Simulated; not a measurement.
**SrZrO3 under strains and displacements**

The calculation used DFT PBE, scalar-relativistic, plane waves, PAW.

Cutoff 420 eV; k points 6×6×6 on the computed 10-atom cell (Γ-centred); Gaussian smearing, width 0.02 eV; no spin polarisation.

Reference cell:

```
Sr Zr O
1.0
    -2.91449    4.09196    2.92320
     2.91449   -4.09196    2.92320
     2.91449    4.09196   -2.92320
Sr Zr O
2 2 6
Direct
  0.23946 0.48946 0.75000
  0.76054 0.51054 0.25000
  0.50000 0.00000 0.50000
  0.00000 0.00000 0.00000
  0.66802 0.91802 0.75000
  0.33198 0.08198 0.25000
  0.20502 0.50000 0.20502
  0.79498 0.00000 0.29498
  0.20502 0.00000 0.70502
  0.79498 0.50000 0.79498
```

Each variant moves atoms of this cell by the vectors given, if any (Å), and then applies a symmetric strain (tensor components, Cartesian axes). The reference cell isn't relaxed at this level. Energies are per atom at zero smearing, counted from the reference cell. Pressure is positive in compression.

1. strain (xx yy zz yz xz xy, %) -4.20 1.47 -4.85 0.00 0.00 0.00; moves: Sr1 (0.000, 0.000, 0.265); Sr2 (0.000, 0.000, -0.265); O5 (0.000, 0.000, -0.041); O6 (0.000, 0.000, 0.041); O7 (0.000, 0.143, 0.000); O8 (0.000, -0.143, 0.000); O9 (0.000, 0.143, 0.000); O10 (0.000, -0.143, 0.000)
2. no strain; moves: O7 (-0.007, -0.019, 0.040)
3. strain (xx yy zz yz xz xy, %) 2.90 2.06 8.48 0.00 0.00 2.83; moves: Sr1 (-0.041, -0.054, 0.061); Sr2 (-0.041, -0.054, -0.061); Zr3 (0.233, -0.147, -0.280); Zr4 (0.233, -0.147, 0.280); O5 (-0.097, 0.041, -0.281); O6 (-0.097, 0.041, 0.281); O7 (0.007, 0.101, 0.006); O8 (-0.102, 0.060, 0.188); O9 (0.007, 0.101, -0.006); O10 (-0.102, 0.060, -0.188)
4. strain (xx yy zz yz xz xy, %) 0.21 -2.79 -7.29 0.00 0.00 3.34; moves: Sr1 (0.000, 0.000, 0.072); Sr2 (0.000, 0.000, -0.088); Zr3 (0.051, 0.175, 0.037); Zr4 (-0.051, -0.175, 0.037); O5 (0.000, 0.000, 0.256); O6 (0.000, 0.000, -0.054); O7 (0.251, 0.152, -0.130); O8 (-0.251, -0.152, -0.130); O9 (-0.122, -0.346, 0.000); O10 (0.122, 0.346, 0.000)
5. strain (xx yy zz yz xz xy, %) 2.42 -0.40 -2.37 -4.00 -0.31 3.80; moves: Sr1 (0.016, -0.060, 0.051); Sr2 (0.001, 0.059, -0.150); Zr3 (0.007, -0.023, -0.076); Zr4 (-0.027, 0.067, 0.065); O5 (-0.060, 0.034, 0.044); O6 (0.035, 0.019, 0.017); O7 (-0.111, 0.011, 0.029); O8 (0.080, -0.110, 0.023); O9 (0.068, -0.006, -0.055); O10 (-0.009, 0.008, 0.053)
6. strain (xx yy zz yz xz xy, %) -0.94 0.95 0.17 0.00 -0.14 0.00; moves: Sr1 (-0.305, 0.000, -0.402); Sr2 (0.305, 0.000, 0.402); O5 (-0.205, 0.000, -0.102); O6 (0.205, 0.000, 0.102); O7 (0.000, 0.073, 0.000); O8 (0.000, 0.010, 0.000); O9 (0.000, -0.010, 0.000); O10 (0.000, -0.073, 0.000)

The reference cell has pressure 2.58 GPa, largest force 0.059 eV/Å and gap 3.62 eV.

```csv
variant,ΔE (meV/atom),P (GPa),largest force (eV/Å),gap on mesh (eV),space group
1,?,?,?,?,?
2,0.7,2.56,0.44,3.62,P1
3,442.7,-4.45,8.58,2.70,Cc
4,430.8,26.99,8.21,2.67,C2
5,112.6,5.75,2.58,3.18,P1
6,?,?,?,?,?
```

Give the withheld rows.

```csv
variant,ΔE (meV/atom),P (GPa),largest force (eV/Å),gap on mesh (eV),space group
1,229.5,25.55,3.72,3.61,Imma
6,231.3,9.25,4.73,3.36,C2/m
```

Cost: 7 runs of about 5.4 core-minutes in all, on Intel Xeon Platinum 8375C (Ice Lake) (shared hosts).